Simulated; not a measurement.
# Ti$_{2}$Ga under strain

The calculation used an electronic-structure code, DFT PBEsol, scalar-relativistic, plane waves, PAW. (420 eV cutoff, 12×12×8 k-mesh, Gaussian smearing of 0.10 eV, no spin polarisation)

The relaxed crystal:

```
Ti Ga
1.0
     4.47482    0.00000    0.00000
    -2.23741    3.87530    0.00000
     0.00000    0.00000    5.38638
Ti Ga
4 2
Direct
  0.33333 0.66667 0.75000
  0.66667 0.33333 0.25000
  0.00000 0.00000 0.00000
  0.00000 0.00000 0.50000
  0.33333 0.66667 0.25000
  0.66667 0.33333 0.75000
```

Deformation: all cell vectors scaled alike, the atoms relaxed, all within the symmetry that the strain leaves. Energies are extrapolated to zero smearing.

```
strain (%)  ΔE (meV/atom) a (Å) b (Å) c (Å)
      -6.0          248.2  4.206  4.206  5.063
      -4.0          103.5  4.296  4.296  5.171
      -2.0           24.2  4.385  4.385  5.279
      +0.0            0.0  4.475  4.475  5.386
      +2.0           21.8  4.564  4.564  5.494
      +4.0           81.8  4.654  4.654  5.602
      +6.0          173.3  4.743  4.743  5.710
```

Task: What stiffness (1/V) d²E/dε² at zero strain does a cubic fit over all points give?

Result: A cubic fit gives (1/V) d²E/dε² = 1206 GPa at zero strain (nine times the bulk modulus at fixed shape).

Cost: 7 of the runs behind this (PBEsol single point; inputs of 6 atoms) took 14 to 38 s of wall time each (median 26 s), on one thread of Arm Neoverse V1 or Intel Xeon Platinum 8488C (Sapphire Rapids). Launch command: `dft run input.yaml --threads 1 --pin off --max-ram 2560MiB --backend cpu --events-out ev --progress --plain --runs-dir out`. The hosts were shared, and the program was a development build.
